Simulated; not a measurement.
Input and command of a calculation (plane waves; scalar-relativistic PAW potentials unless the input names others):

```yaml
crystal:
  lattice:
    - [0.0, 3.09337966, 3.09337966]
    - [3.09337966, 0.0, 3.09337966]
    - [3.09337966, 3.09337966, 0.0]
  atoms:
    - { symbol: In, position: [0.0, 0.0, 0.0] }
    - { symbol: As, position: [0.75, 0.75, 0.75] }
basis:
  ecutwfc: 420
kpoints:
  mp_grid: { grid: [18, 18, 18], kspacing: 0.3 }
hamiltonian:
  xc: pbe
scf:
  occupations: { method: gaussian, width: 0.15 }
  max_iter: 80
output:
  forces: true
  eigenvalues: true
  stress: true
```

```bash
dft run input.yaml --threads 1 --pin off --max-ram 2560MiB --backend cpu --events-out ev --progress --plain --runs-dir out
```

Task: What will the program do with this input?

Result: The program refuses it, because of a mesh typed together with a spacing (kpoints.mp_grid.kspacing: not typed → 0.3). Without that key it is accepted.

Abridged log:
```
Error: invalid value for `kpoints.mp_grid.kspacing`: mutually exclusive with `grid` — set one or the other
```